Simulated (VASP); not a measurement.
A run of VASP 6.6.1:

The input INCAR:

```
ALGO = Fast
DIPOL = 0.5 0.5 0.498
EDIFF = 1E-6
ENCUT = 520
GGA = PE
IDIPOL = 3
ISIF = 2
ISMEAR = 0
LASPH = T
LCHARG = F
LDIPOL = T
LREAL = F
LWAVE = F
NBANDS = 40
NELM = 100
PREC = Accurate
SIGMA = 0.1
```

The input KPOINTS:

```
k-points
0
Gamma
  9 9 1
```

The input POSCAR:

```
ScPt
1.0
    3.3034131910      0.0000000000      0.0000000000
    0.0000000000      3.3034131910      0.0000000000
    0.0000000000      0.0000000000     25.2585329775
Sc Pt
3 3
Direct
    0.5000000000      0.5000000000      0.3365199399
    0.5000000000      0.5000000000      0.4673039880
    0.5000000000      0.5000000000      0.5995010795
    0.0000000000      0.0000000000      0.4019119640
    0.0000000000      0.0000000000      0.5290979335
    0.0000000000      0.0000000000      0.6522319302
```

Potentials or basis: VASP PAW PBE potentials, release 64 (Sc_sv, Pt).

Run with:

```bash
$ cat potpaw_PBE.64/Sc_sv/POTCAR potpaw_PBE.64/Pt/POTCAR > POTCAR
$ mpirun -np 1 vasp_std > vasp.out
```

Hardware: 1 thread of Intel(R) Xeon(R) Platinum 8488C (Sapphire Rapids), with other jobs on the host.

**Question.** How long does it take, and how much memory?

**Answer.** Wall time 7.2 min on 1 thread of Intel(R) Xeon(R) Platinum 8488C (Sapphire Rapids) (shared host), peak memory 0.45 GiB. Counts: scf iterations 31, k points 15.
